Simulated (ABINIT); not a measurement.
A calculation with ABINIT 10.8.3 (patched build) of CaGaSiH (native input, structure from a POSCAR):

The input run.abi:

```
# Pseudopotentials
pp_dirpath "./"
pseudos "Ga.GGA_PBE-JTH.xml, Ca.GGA_PBE-JTH.xml, Si.GGA_PBE-JTH.xml, H.GGA_PBE-JTH.xml"

# Structure
structure "poscar:POSCAR"
natom 4

# Plane-wave basis
ecut 25.0
pawecutdg 47.0

# k points
kptopt 1
ngkpt 8 8 6
nshiftk 1
shiftk 0.0 0.0 0.0

# Exchange and correlation
ixc 11

# Bands and occupations
nband 18
occopt 3
tsmear 0.05 eV

# SCF cycle
nstep 100
tolvrs 1.0e-9

# Output
iomode 3
prtwf 0
prteig 0
prtebands 0
enunit 2
prtden 1
prtvha 1
prtvclmb 1
prtpot 1
```

The input POSCAR:

```
CaGaSiH
1.0
    4.0911000000      0.0000000000      0.0000000000
   -2.0455500000      3.5429965294      0.0000000000
    0.0000000000      0.0000000000      4.7628000000
Ga Ca Si H
1 1 1 1
Direct
    0.0000000000      0.0000000000      0.5568000000  Ga
    0.3333333333      0.6666666667      0.0000000000  Ca
    0.6666666667      0.3333333333      0.4337000000  Si
    0.0000000000      0.0000000000      0.9250000000  H
```

Potentials or basis: JTH PAW PBE v2.0.

The run is started by

```sh
$ abinit run.abi > log 2>&1
```

Task: Write the same calculation in another form: ASE script, structure from a P1 CIF.

Result: As run:

run.py

```python
import json, os
import numpy as np
from ase.units import GPa
from ase.calculators.abinit import Abinit, AbinitProfile
from ase.io import read

atoms = read('CaGaSiH.cif')

profile = AbinitProfile(command='abinit', pp_paths=[os.path.abspath('pseudos')])
params = dict(
    pps='pawxml', xc='PBE',
    ecut=680.2847,
    pawecutdg=1278.9352,
    kptopt=1,
    ngkpt=[8, 8, 6],
    nshiftk=1,
    shiftk=[0.0, 0.0, 0.0],
    ixc=11,
    nband=18,
    occopt=3,
    tsmear=0.05,
    nstep=100,
    tolvrs=1e-09,
    prtwf=0,
    prtden=0,
)

atoms.calc = Abinit(profile=profile, directory='run', **params)
energy = atoms.get_potential_energy()
forces = atoms.get_forces()
stress = atoms.get_stress()
print(f'energy {energy:.6f} eV')
print('forces (eV/A)')
print(np.round(forces, 5))
print('stress (GPa, Voigt, tension positive)', np.round(stress / GPa, 4))
json.dump(dict(energy=energy, forces=forces.tolist(), stress=stress.tolist(), cell=atoms.cell.tolist(), frac=atoms.get_scaled_positions(wrap=False).tolist()), open('results.json', 'w'))
```

Contents of CaGaSiH.cif:

```cif
data_CaGaSiH
_cell_length_a 4.09110000
_cell_length_b 4.09110000
_cell_length_c 4.76280000
_cell_angle_alpha 90.00000000
_cell_angle_beta 90.00000000
_cell_angle_gamma 120.00000000
_space_group_name_H-M_alt 'P1'
_space_group_name_Hall 'P 1'
_space_group_IT_number 1
loop_
_space_group_symop_operation_xyz
'x,y,z'
loop_
_atom_site_label
_atom_site_type_symbol
_atom_site_symmetry_multiplicity
_atom_site_Wyckoff_symbol
_atom_site_fract_x
_atom_site_fract_y
_atom_site_fract_z
_atom_site_occupancy
Ga1 Ga 1 a 0.0000000000 0.0000000000 0.5568000000 1
Ca1 Ca 1 a 0.3333333333 0.6666666667 0.0000000000 1
Si1 Si 1 a 0.6666666667 0.3333333333 0.4337000000 1
H1 H 1 a 0.0000000000 0.0000000000 0.9250000000 1
```

Potentials or basis: JTH PAW PBE v2.0.

Command:

```bash
$ python run.py
```

Both were run:

|  | native input, structure from a POSCAR | ASE script, structure from a P1 CIF |
| --- | --- | --- |
| Pressure | 0.1 GPa | 0.1 GPa |
| Largest force | 0.038 eV/Å | 0.038 eV/Å |
| Band gap on the k mesh | 0.27 eV, indirect (least direct gap 1.33 eV) | 0.27 eV, indirect (least direct gap 1.33 eV) |
| Valence electrons inside the program's atomic spheres | Ga 11.11; Ca 7.43; Si 1.51; H 0.44 | Ga 11.11; Ca 7.43; Si 1.51; H 0.44 |

Keys that steer only the numerical path or the files written may differ.

Timing: two timed runs behind this (PBE single point; inputs of 4 atoms) took 2.2 min of wall time each, on one thread of Arm Neoverse V1. The hosts were shared with other jobs.
